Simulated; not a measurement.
**TiCo2: convergence and cost**

An exercise on one series of results from a longer session: the logs are not shown, and one member is left open.

Program: an electronic-structure code. Level of theory: DFT PBE, scalar-relativistic, plane waves, PAW. These are calculated values, not measurements.

## The starting structure

It takes space group Fd-3m (No. 227, cubic). Conventional cell: a = 6.704 Å, b = 6.704 Å, c = 6.704 Å, α = 90.00°, β = 90.00°, γ = 90.00°. Ti (site symmetry -43m) is surrounded by 12 Co at 2.78 Å and 4 Ti at 2.90 Å. Co (site symmetry -3m) has 6 Co at 2.37 Å as nearest neighbours.

Coordinates:

```xyz
6
Lattice="0.0000 3.3520 3.3520 3.3520 0.0000 3.3520 3.3520 3.3520 0.0000" Properties=species:S:1:pos:R:3 pbc="T T T"
Ti    3.3520    3.3520    3.3520
Ti    5.0280    5.0280    5.0280
Co    0.8380    0.8380    0.8380
Co    0.8380    2.5140    2.5140
Co    2.5140    2.5140    0.8380
Co    2.5140    0.8380    2.5140
```

The structure comes from the Crystallography Open Database; it is used as listed.

The first run:

The input, input.yaml:

```yaml
crystal:
  lattice:
    - [0.0, 3.352, 3.352]
    - [3.352, 0.0, 3.352]
    - [3.352, 3.352, 0.0]
  atoms:
    - { symbol: Ti, position: [0.5, 0.5, 0.5] }
    - { symbol: Ti, position: [0.75, 0.75, 0.75] }
    - { symbol: Co, position: [0.125, 0.125, 0.125], spin: 3.0 }
    - { symbol: Co, position: [0.625, 0.125, 0.125], spin: 3.0 }
    - { symbol: Co, position: [0.125, 0.125, 0.625], spin: 3.0 }
    - { symbol: Co, position: [0.125, 0.625, 0.125], spin: 3.0 }
basis:
  ecutwfc: 420
kpoints:
  mp_grid: { grid: [6, 6, 6] }
hamiltonian:
  xc: pbe
scf:
  occupations: { method: gaussian, width: 0.1 }
output:
  forces: true
  stress: true
  eigenvalues: true
  populations: true
magnetization:
  spin_polarized: true
```

Launch:

```sh
dft run input.yaml --threads 1 --pin off --max-ram 2560MiB --backend cpu --events-out ev --progress --plain --runs-dir out
```

Among the steps run: Quick check of gap, pressure and forces; The base run; Plane-wave cutoff: 150 eV; Plane-wave cutoff set to 200 eV; Plane-wave cutoff set to 250 eV; Plane-wave cutoff set to 300 eV; Plane-wave cutoff set to 350 eV; Plane-wave cutoff: 380 eV; Plane-wave cutoff set to 460 eV; Plane-wave cutoff: 520 eV; Plane-wave cutoff set to 600 eV; Plane-wave cutoff set to 700 eV; Plane-wave cutoff: 850 eV.

One table of the session follows, with a row left open; its other results are not shown here.

It belongs to the step «What the plane-wave cutoff changes». 

| cutoff (eV) | ΔE (meV/atom) | pressure (GPa) | cell moment (μB) |
| --- | --- | --- | --- |
| 150 | 78891 | 82.61 | -0.56 |
| 200 | 16336 | -7.33 | 0.00 |
| 250 | 3104 | -5.13 | 1.71 |
| 300 | 466 | -2.14 | 2.21 |
| 350 | 39.6 | -3.27 | 2.25 |
| 380 | 8.29 | -3.52 | 2.28 |
| 420 | 3.20 | -3.54 | 2.29 |
| 460 | 2.24 | -3.54 | 2.29 |
| 520 | 1.03 | -3.53 | 2.29 |
| 600 | ? | ? | ? |
| 700 | 0.16 | -3.54 | 2.30 |
| 850 | 0.00 | -3.54 | 2.30 |

Q: Estimate the row for cutoff (eV) = 600 from the others.

Worked estimate for «ΔE (meV/atom)». A straight line through the neighbours (520, 1.03) and (700, 0.16) gives 1.03 + (0.16 − 1.03) × (600 − 520) / (700 − 520) = 0.64; a parabola fitted to 4 rows on both sides gives 0.55.

**Answer.** ΔE (meV/atom): 0.51; pressure (GPa): -3.54; cell moment (μB): 2.30. In «ΔE (meV/atom)» the line misses by +0.13 and the parabola by +0.04.

Limits of these values: Warnings in the runs' records: cutoff below recommended, seeded moment not kept.

Cost: 13 of the runs behind this (PBE single point; inputs of 6 atoms) took 19 s to 4.3 min of wall time each (median 93 s), on one thread of Arm Neoverse V2 or Intel Xeon at 2.5 GHz (Skylake/Cascade Lake). The hosts were shared, and the program was a development build.
